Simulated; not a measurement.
**Zone-centre phonons of CsH at 2 GPa: input and output**

Level of theory: DFT PBE, scalar-relativistic, plane waves, PAW.

It can be run as:
```bash
dft run input.yaml --threads 1 --pin off --backend cpu --events-out ev --progress --plain --runs-dir out  # memory cap (--max-ram) not shown
```

Input (bare energies are in eV):
```yaml
crystal:
  lattice:
    - [3.6942409072, 0.0, 0.0]
    - [0.0, 3.6942409072, 0.0]
    - [0.0, 0.0, 3.6942409072]
  atoms:
    - { symbol: Cs, position: [0.0, 0.0, 0.0] }
    - { symbol: H, position: [0.5, 0.5, 0.5] }
basis:
  ecutwfc: 420
kpoints:
  mp_grid: { grid: [6, 6, 6] }
hamiltonian:
  xc: pbe
scf:
  occupations: { method: fixed }
output:
  eigenvalues: true
phonons:
  method: dfpt
  dielectric: true
  rigid_motions: translations
  eigenvectors: true
```

The end of the output:
```
--- Phonons (Γ-DFPT): 2 representative perturbations + reference, on 40 of 216 k-points (Σ response iterations 7) ---
  k mesh reduced under 8 symmetry operations, with k and −k counted as one. Each operation leaves every solved perturbation unchanged. A smaller set is not considered because the run solves the response ...
  ASR residual: 1.742e-4 → 0.000e0 eV/Å²; symmetrization residual: 1.599e-7 eV/Å²
  ASR residual per site (eV/Å²): 1.74e-4 6.85e-5
  Γ frequencies (cm⁻¹): 0.00 0.00 0.00 397.39 397.39 397.39
  ε∞ (high-frequency dielectric tensor):
        3.848271    -0.000000     0.000000
       -0.000000     3.848271     0.000000
        0.000000     0.000000     3.848271
  ε⁰ (static dielectric tensor: ions relaxed, cell fixed):
       12.343569    -0.000000     0.000000
       -0.000000    12.343569    -0.000000
        0.000000    -0.000000    12.343569
  ε⁰ − ε∞ (ionic part):
        8.495298    -0.000000     0.000000
       -0.000000     8.495298    -0.000000
        0.000000    -0.000000     8.495298
  softest optical mode at Γ: 397.39 cm⁻¹; the repairs (sum rule, projections) moved no ω² at Γ by more than (4.33 cm⁻¹)²
  Born effective charges Z* (e; rows j = field, columns β = displacement):
    site 0:
         1.17265    0.00000    0.00000
        -0.00000    1.17265   -0.00000
         0.00000    0.00000    1.17265
    site 1:
        -1.17265   -0.00000    0.00000
         0.00000   -1.17265    0.00000
        -0.00000    0.00000   -1.17265
  Z* charge neutrality: 3.604e-4 e pre-enforcement
  solved inside a basis spanned on kpoints, on 6×6×6 k-points, its susceptibility summed on 10×10×10: ε∞ is read to err by 9.7e-3, Z* by 9.6e-3 e (field_mesh: kpoints solves on kpoints); Z* is corrected for ...
  optical modes at Γ without the LO–TO term, one row a degenerate level:
      ω (cm⁻¹) modes IR ((D/Å)²/amu)
        397.39      3            95.1354
  optical modes at Γ + LO–TO along q̂ = [1.0000, 0.0000, 0.0000]:
      ω (cm⁻¹) modes IR ((D/Å)²/amu)
        397.39      2            63.4236
        711.71      1            31.7118
  optical modes at Γ + LO–TO along q̂ = [0.0000, 1.0000, 0.0000]:
      ω (cm⁻¹) modes IR ((D/Å)²/amu)
        397.39      2            63.4236
        711.71      1            31.7118
  optical modes at Γ + LO–TO along q̂ = [0.0000, 0.0000, 1.0000]:
      ω (cm⁻¹) modes IR ((D/Å)²/amu)
        397.39      2            63.4236
        711.71      1            31.7118
```

Spin–orbit coupling is left out, which matters for heavy elements. The run warned that the force constants aren't converged on this k mesh, so the frequencies and all that is formed from them are rough.

This CsCl-type form isn't the usual stable structure of the compound at low pressure.

Run time: the PBE phonon run behind this needed 15 s of wall time on one thread (processor not recorded). The program was a development build.
